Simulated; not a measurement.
**Rb2S: the band gap up the ladder of functionals**

One table from this session's results is given with a row withheld; the runs are named, their logs left out.

The runs shown are made with an electronic-structure code. PAW datasets, plane waves. Calculated at 0 K for a non-magnetic cell.

**The system as given**

The cell was relaxed beforehand with r2SCAN.

The symmetry is Fm-3m (No. 225, cubic); conventional cell a = 7.769 Å, 39.08 Å³ an atom. Around Rb lie 4 S at 3.36 Å; around S lie 8 Rb at 3.36 Å.

Coordinates:

```xyz
3
Lattice="0.0000 3.8845 3.8845 3.8845 0.0000 3.8845 3.8845 3.8845 0.0000" Properties=species:S:1:pos:R:3 pbc="T T T"
Rb    1.9423    1.9423    1.9423
Rb    5.8268    5.8268    5.8268
S     0.0000    0.0000    0.0000
```

Set-up of the first run:

input.yaml

```yaml
crystal:
  lattice:
    - [0.0, 3.884526035, 3.884526035]
    - [3.884526035, 0.0, 3.884526035]
    - [3.884526035, 3.884526035, 0.0]
  atoms:
    - { symbol: Rb, position: [0.25, 0.25, 0.25] }
    - { symbol: Rb, position: [0.75, 0.75, 0.75] }
    - { symbol: S, position: [0.0, 0.0, 0.0] }
kpoints:
  mp_grid: { grid: [6, 6, 6] }
  band_path:
    path:
      - [[0.0, 0.0, 0.0], [0.5, -3.841939957687e-35, 0.5], [0.625, 0.25, 0.625]]
      - [[0.375, 0.375, 0.75], [0.0, 0.0, 0.0], [0.5, 0.5, 0.5], [0.5, 0.25, 0.75], [0.5, -3.841939957687e-35, 0.5]]
    npoints: 10
hamiltonian:
  xc: pbe
scf:
  occupations: { method: fermi_dirac, width: 0.02 }
  n_extra_bands: 4
output:
  forces: true
  stress: true
  eigenvalues: true
```

Started as:

```sh
dft run input.yaml --threads 2 --pin off --max-ram 2211MiB --backend cpu --events-out ev --progress --plain --runs-dir out
```

Among the steps run: Band structure with PBE; Single point with r2SCAN; Single point with HSE06; PBE+SOC at the same geometry; Single point with PBE0; LDA; Quasiparticle levels, G0W0@PBE; G0W0 on PBE; DDH-PBE0; HSE06+SOC at the same geometry; Single point with r2SCANh; Single point with LC-ωPBE.

One table of the session follows, with a row left open; its other results are not shown here.

| level | gap (eV) |
| --- | --- |
| PBE | 2.02 |
| r2SCAN | 2.36 |
| HSE06 | 2.92 |
| PBE+SOC | 2.01 |
| PBE0 | ? |
| LDA | 1.72 |
| G0W0@PBE (349 empty bands) | 3.39 |
| G0W0@PBE (868 empty bands) | 3.49 |
| DDH-PBE0 | 4.04 |
| HSE06+SOC | 2.91 |
| r2SCANh | 2.91 |
| LC-ωPBE | 7.76 |

Estimate the missing values for PBE0.

As computed: gap (eV): 3.61. In the column «gap (eV)» it lies between G0W0@PBE (868 empty bands) (3.49) and DDH-PBE0 (4.04).

Meshes: PBE 6×6×6, r2SCAN 6×6×6, HSE06 4×4×4, PBE+SOC 6×6×6, PBE0 4×4×4, LDA 6×6×6, DDH-PBE0 4×4×4, HSE06+SOC 4×4×4, r2SCANh 4×4×4, LC-ωPBE 4×4×4.

What this shows: The gap runs from 1.72 eV (LDA) to 7.76 eV (LC-ωPBE). PBE reaches 58 % of the G0W0@PBE value, and r2SCAN 68 %. PBE0 lies 0.70 eV above HSE06, which differs from it by screening the long-range exchange. No extrapolation in bands, cutoff or mesh was made for G0W0.

To keep in mind: Warnings in the runs' records: stress scf threshold loose, stress exchange threshold loose.

Cost: 12 timed runs behind this (inputs of 3 atoms) took 1.5 s to 12 min of wall time each (median 53 s), on 2 threads of Intel Xeon Platinum 8259CL (Skylake/Cascade Lake). For example: LDA single point, 1.5 s; PBE band structure, 2.4 s; r2SCAN single point, 4.1 s; HSE06 single point, 52 s; PBE0 single point, 54 s; r2SCANh single point, 79 s. This isn't a like-for-like benchmark. The hosts were shared, so the times are rough. The program was a development build.
